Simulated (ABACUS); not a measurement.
# TaRu (Pm-3m) in ABACUS: reference runs

Aim: a first look at TaRu with PBE, on the cell as given and on a disturbed one.

Everything below comes from runs of ABACUS 3.10.1. Logs are shortened: lines on timing, memory, paths and dates and some standing lists are left out, and cuts for length are marked.

## 1. Starting point

It takes space group Pm-3m (No. 221, cubic). Conventional cell: a = 3.187 Å, b = 3.187 Å, c = 3.187 Å, α = 90.00°, β = 90.00°, γ = 90.00°. Around Ta (site symmetry m-3m) lie 8 Ru at 2.76 Å. Ru (site symmetry m-3m) has 8 Ta at 2.76 Å as nearest neighbours.

## 2. Single point, PBE

File INPUT:

```
INPUT_PARAMETERS
suffix              TaRu
calculation         scf
basis_type          pw
pseudo_dir          ./
symmetry            1
dft_functional      pbe
ecutwfc             84
pseudo_rcut         10
nspin               1
nbands              19
ks_solver           dav
smearing_method     fd
smearing_sigma      0.00367493
scf_thr             1e-08
scf_nmax            100
mixing_type         broyden
mixing_beta         0.7
cal_force           1
cal_stress          1
kpar                4
```

File STRU:

```
ATOMIC_SPECIES
Ta 180.9479 Ta.upf
Ru 101.0700 Ru.upf

LATTICE_CONSTANT
1.8897261246

LATTICE_VECTORS
3.1870000000 0.0000000000 0.0000000000
0.0000000000 3.1870000000 0.0000000000
0.0000000000 0.0000000000 3.1870000000

ATOMIC_POSITIONS
Direct

Ta
0.0
1
0.5000000000 0.5000000000 0.5000000000 1 1 1

Ru
0.0
1
0.0000000000 0.0000000000 0.0000000000 1 1 1
```

File KPT:

```
K_POINTS
0
Gamma
8 8 8 0 0 0
```

Potentials or basis: PseudoDojo NC SR 0.4.1 PBE standard, plane waves.

Command:

```console
$ OMP_NUM_THREADS=1 mpirun -np 4 abacus > log
```

running log:

```text
ABACUS v3.10.1

               Atomic-orbital Based Ab-initio Computation at UStc

 ------------------------------------------------------------------------------------

 READING GENERAL INFORMATION
                           global_out_dir = OUT.TaRu/
                           global_in_card = INPUT
                               pseudo_dir = ./
                              orbital_dir =
                                    DSIZE = 4
                                    GSIZE = 1

 READING UNITCELL INFORMATION
                                    ntype = 2
                  lattice constant (Bohr) = 1.88973
              lattice constant (Angstrom) = 1

 READING ATOM TYPE 1
                               atom label = Ta
                      L=0, number of zeta = 1
                      L=1, number of zeta = 1
                      L=2, number of zeta = 1
             number of atom for this type = 1

 READING ATOM TYPE 2
                               atom label = Ru
                      L=0, number of zeta = 1
                      L=1, number of zeta = 1
                      L=2, number of zeta = 1
             number of atom for this type = 1

                        TOTAL ATOM NUMBER = 2
DIRECT COORDINATES
    atom                   x                   y                   z     mag                  vx                  vy                  vz
taud_Ta1            0.5000000000        0.5000000000        0.5000000000  0.0000        0.0000000000        0.0000000000        0.0000000000
taud_Ru1            0.0000000000        0.0000000000        0.0000000000  0.0000        0.0000000000        0.0000000000        0.0000000000

                          Volume (Bohr^3) = 218.445
                             Volume (A^3) = 32.3702

 Lattice vectors: (Cartesian coordinate: in unit of a_0)
               +3.187                  +0                  +0
                   +0              +3.187                  +0
                   +0                  +0              +3.187
 Reciprocal vectors: (Cartesian coordinate: in unit of 2 pi/a_0)
            +0.313775                  -0                  +0
                   -0           +0.313775                  -0
                   +0                  -0           +0.313775
 The esolver type has been set to : ksdft_pw

                PAO radial cut off (Bohr) = 10

 Read in pseudopotential file is Ta.upf
                     pseudopotential type = NC
          exchange-correlation functional = PBE
                 nonlocal core correction = 1
                        valence electrons = 13
                                     lmax = 3
                           number of zeta = 4
                     number of projectors = 8
                           L of projector = 0
                           L of projector = 0
                           L of projector = 1
                           L of projector = 1
                           L of projector = 2
                           L of projector = 2
[... 180 lines left out ...]
 projector 2 L=0
 projector 3 L=1
 projector 4 L=1
 projector 5 L=2
 projector 6 L=2
      TOTAL NUMBER OF NONLOCAL PROJECTORS = 50

 Init Non-Local PseudoPotential table :
 Init Non-Local-Pseudopotential done.

                                     npwx = 2897

 Make real space PAO into reciprocal space.
       max mesh points in Pseudopotential = 1001
     dq(describe PAO in reciprocal space) = 0.01
                                    max q = 1104

 number of pseudo atomic orbitals for Ta is 4
WARNING: norm of atomic wavefunction # 3 of atomic type Ta is 0.999937, renormalized
WARNING: norm of atomic wavefunction # 4 of atomic type Ta is 0.999865, renormalized

 number of pseudo atomic orbitals for Ru is 4
WARNING: norm of atomic wavefunction # 3 of atomic type Ru is 0.999995, renormalized
WARNING: norm of atomic wavefunction # 4 of atomic type Ru is 0.999648, renormalized

 -------------------------------------------
 SELF-CONSISTENT
 -------------------------------------------
                                 init_chg = atomic

 PW ALGORITHM --------------- ION=   1  ELEC=   1--------------------------------

 Density error is 0.401745475608
                          Error Threshold = 0.01
----------------------------------------------------------
     Energy           Rydberg                 eV
----------------------------------------------------------
 E_KohnSham     -332.2035827034      -4519.8616207809
 E_Harris       -338.6170914792      -4607.1218843045
 E_Fermi        1.6120558999         21.9331457337
----------------------------------------------------------
[... 87 lines left out ...]
 Density error is 1.08924209284e-09
                          Error Threshold = 5.63756792869e-11
----------------------------------------------------------
     Energy           Rydberg                 eV
----------------------------------------------------------
 E_KohnSham     -332.4113438737      -4522.6883565195
 E_KS(sigma->0) -332.4103454016      -4522.6747716097
 E_Harris       -332.4113569419      -4522.6885343212
 E_band         -13.8605601627       -188.5825956845
 E_one_elec     -60.6856715965       -825.6709206694
 E_Hartree      47.6036346340        647.6806765327
 E_xc           -63.7121698127       -866.8485413958
 E_Ewald        -255.6151401543      -3477.8224011674
 E_entropy(-TS) -0.0019969442        -0.0271698197
 E_descf        0.0000000000         0.0000000000
 E_exx          0.0000000000         0.0000000000
 E_Fermi        1.5488305822         21.0729211549
----------------------------------------------------------

 charge density convergence is achieved
 final etot is -4522.6883565 eV
 EFERMI = 21.072921155 eV

 STATE ENERGY(eV) AND OCCUPATIONS    NSPIN == 1
 1/9 kpoint (Cartesian) = 0.0000 0.0000 0.0000 (2897 pws)
       1       -52.1026     0.00390625
       2       -47.6777     0.00390625
       3       -22.0805     0.00390625
       4       -22.0805     0.00390625
       5       -22.0805     0.00390625
       6       -13.9914     0.00390625
[... 104 lines left out ...]
       6       -14.0464      0.0468750
[... 11 lines left out ...]
      18        23.2183    1.08787e-20
      19        25.0389    1.67229e-36

[... levels at 3 further k points ...]

------------------------------------------------------------------------------------------
 TOTAL-FORCE (eV/Angstrom)
------------------------------------------------------------------------------------------
                       Ta1         0.0000000000         0.0000000000         0.0000000000
                       Ru1         0.0000000000         0.0000000000         0.0000000000
------------------------------------------------------------------------------------------

----------------------------------------------------------------
 TOTAL-STRESS (KBAR)
----------------------------------------------------------------
       -25.9079020137        -0.0000000000         0.0000000000
        -0.0000000000       -25.9079020137         0.0000000000
         0.0000000000         0.0000000000       -25.9079020137
----------------------------------------------------------------
 TOTAL-PRESSURE: -25.907902 KBAR

 --------------------------------------------
 !FINAL_ETOT_IS -4522.6883565194966650 eV
 --------------------------------------------
```

It took 8.1 s on 4 MPI ranks of AMD EPYC 7R43 (Zen 3), shared host; peak memory 0.36 GiB.

Results:

| Quantity | Value |
| --- | --- |
| Free energy | -4522.6884 eV |
| Pressure | -2.6 GPa |
| Band gap on the k mesh | none (metal or under the smearing width) |

## 3. Single point, PBE (atoms moved at random, drawn with an rms of 0.05 Å)

INPUT is that of step 2.

STRU, as its differences from that of step 2:

```diff
@@ -18,3 +18,3 @@
 1
-0.5000000000 0.5000000000 0.5000000000 1 1 1
+0.4842480000 0.4995210000 0.5069700000 1 1 1
 
@@ -23,2 +23,2 @@
 1
-0.0000000000 0.0000000000 0.0000000000 1 1 1
+-0.0023460000 -0.0166010000 0.0061690000 1 1 1
```

KPT is that of step 2.

Potentials or basis: PseudoDojo NC SR 0.4.1 PBE standard, plane waves.

Command:

```console
$ OMP_NUM_THREADS=1 mpirun -np 4 abacus > log
```

Wall time 40 s (4 MPI ranks of AMD EPYC 7R43 (Zen 3), shared host); peak memory 0.56 GiB.

The run converged. Its results:

```
Free energy            : -4522.6794 eV
Pressure               : -2.3 GPa
Largest force          : 0.267 eV/Å
Band gap on the k mesh : none (metal or under the smearing width)
```

Forces in eV/Å, atoms in the order of the input:
```
Ta   0.172 -0.204 -0.011
Ru  -0.172  0.204  0.011
```

Stress tensor (GPa, compression positive):
```
-2.35 -0.12  0.00
-0.12 -2.47  0.01
 0.00  0.01 -2.08
```

Levels at points of the mesh, in eV from the Fermi level:
```csv
k point,band 11,band 12,band 13,band 14,band 15,band 16,band 17,band 18
"(0.00, 0.00, 0.00)",-5.79,-2.35,-2.33,-2.33,0.96,0.99,3.96,3.96
"(0.50, 0.00, 0.00)",-3.83,-2.57,-2.35,-2.06,-1.42,0.01,0.02,0.77
"(0.00, 0.50, 0.00)",-3.84,-2.52,-2.35,-2.09,-1.42,0.00,0.01,0.77
"(0.50, 0.50, 0.00)",-4.01,-4.00,-0.36,0.03,0.49,0.53,1.63,4.01
"(0.00, 0.00, 0.50)",-3.82,-2.65,-2.36,-1.99,-1.43,0.02,0.05,0.78
"(0.50, 0.00, 0.50)",-4.00,-4.00,-0.36,0.05,0.48,0.52,1.59,4.01
"(0.00, 0.50, 0.50)",-4.00,-4.00,-0.36,0.05,0.47,0.53,1.60,4.01
"(0.50, 0.50, 0.50)",-3.72,-2.92,-2.91,-2.91,-0.28,-0.28,4.19,4.19
```

The run has no spin-orbit coupling, so splittings on Ta are missing.
